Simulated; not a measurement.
Theory: DFT PBE, scalar-relativistic, plane waves, PAW. All cells share a 420 eV cutoff and Γ-centred k meshes spaced at most about 0.3 Å⁻¹ (2π included). No spin polarisation.

These are static total energies at zero pressure.

Two forms of SnS2 were relaxed alike.

A.

Space group R-3m:H (No. 166). a = 3.703 Å, b = 3.703 Å, c = 21.095 Å, α = 90.00°, β = 90.00°, γ = 120.00°
| atom | site | symmetry | x | y | z |
| --- | --- | --- | --- | --- | --- |
| Sn | 3a | -3m | 0.0000 | 0.0000 | 0.0000 |
| S | 6c | 3m | 0.0000 | 0.0000 | 0.2633 |

B.

Space group P-4m2 (No. 115). a = 3.787 Å, b = 3.787 Å, c = 6.770 Å, α = 90.00°, β = 90.00°, γ = 90.00°
```csv
atom,site,symmetry,x,y,z
Sn,1a,-4m2,0.0000,0.0000,0.0000
S,2g,2mm.,0.0000,0.5000,0.2272
```

Question: Which form is favoured at zero pressure, and by what margin per atom?

Answer: A is lower, by 83 meV/atom. A has the cadmium chloride type, space group R-3m (No. 166), 27.8 Å³/atom and a gap of 1.47 eV on its mesh; B has space group P-4m2 (No. 115), 32.4 Å³/atom and a gap of 1.13 eV. Counting S atoms around Sn (those within 1.25 times the shortest such distance or 1.15 times the sum of covalent radii), A has Sn 6 and B has Sn 4. In A, around Sn lie 6 S at 2.60 Å; around S lie 3 Sn at 2.60 Å. In B, around Sn lie 4 S at 2.44 Å; S has 2 Sn at 2.44 Å. Both come from invented guesses. Shaken at random and relaxed again, A came back. Shaken at random and relaxed again, B came back. The lowest form computed isn't among them: it has the cadmium iodide type, space group P-3m1 (No. 164), 27.5 Å³/atom, is reached from a Materials Project cell and lies under 1 meV/atom below the best shown. Checks on B: phonons real on a 2×2×1 q mesh, imaginary between its points (to 27i cm⁻¹, which can come from the interpolation).

No dispersion correction is applied, so the spacing and binding between layers, chains or molecules are poorly described (R-3m, P-4m2), and this can change margins and order among such cells. Kohn–Sham gaps at this level usually fall short of measured ones. Some types were kept out of the candidates beforehand, so the set may lack a known form.
